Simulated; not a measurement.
## Gd2CuO4

Level of theory: DFT, PBE, scalar-relativistic, collinear spin; plane waves to 420 eV with PAW datasets, Γ-centred 10×10×10 mesh, 0.05 eV Gaussian smearing. The datasets are the program's generated set soft_2.

```
CELL_PARAMETERS angstrom
-1.95398 1.95398 5.98681
1.95398 -1.95398 5.98681
1.95398 1.95398 -5.98681
ATOMIC_POSITIONS crystal
Gd 0.34898 0.34898 0.00000
Gd 0.65102 0.65102 0.00000
Cu 0.00000 0.00000 0.00000
O 0.75000 0.25000 0.50000
O 0.25000 0.75000 0.50000
O 0.50000 0.00000 0.50000
O 0.00000 0.50000 0.50000
```

The chain of runs began from a cell as deposited in COD, expanded in volume.

Magnetic state: antiferromagnetic, site spin moments Gd 6.78, -6.78 μB.

The run above is the reference. The same cell was run again with other input settings; several of them aren't fit for production, so the rows show the settings' effect and aren't properties of the material.

```tsv
keys changed	outcome	ΔE (meV/atom)	P (GPa)	gap on the mesh (eV)	cell moment (μB)	largest force component (eV/Å)	SCF iterations	rough core-seconds	new warnings
none (reference)	converged	0.0	0.0	metal	0.00	0.001	–	–	–
hamiltonian.xc: "pbe" → "rpbe"; accuracy: "medium"	converged	–	4.4	metal	0.00	0.044	15	300	–
scf.initial_density.chi_scale: 0.1	converged	0.0	0.0	metal	0.00	0.001	15	210	–
scf.mixing.algorithm: "msr1"; scf.mixing.beta: 0.1	converged	0.0	0.0	metal	0.00	0.001	17	220	–
```

ΔE is the energy with the smearing extrapolated to zero. It is left out where the change alters the Hamiltonian or the spin treatment. The varied runs start from atomic densities (corrected by the program's trained start where that serves), with the default search for lower states unless a row changes it, while the reference went on from a saved state, so a magnet may end in another state whatever the setting.

Q: What happens with these changes: kpoints.mp_grid.grid: [10, 10, 10] → [7, 7, 7]; accuracy: "medium"?

A: outcome converged, ΔE (meV/atom) 4.6, P (GPa) -0.1, gap on the mesh (eV) metal, cell moment (μB) 0.00, largest force component (eV/Å) 0.025, SCF iterations 16, rough core-seconds 130.

4 further runs (cut off, refused for memory, with changed atoms or starts, or in doubt) are left out.

Of the reference: Without a U the 4f levels of Gd lie too near the Fermi level, so their share of the states there, and what hangs on it, is overstated. Scalar-relativistic only: spin–orbit splittings of the heavy atoms' levels are missing. The run wasn't fully tested for a lower electronic state. Site moments are of spin, integrated over atomic spheres.

Hardware for the timed runs behind this: 4 threads of Arm Neoverse V1. The hosts were shared, and the program was a development build.
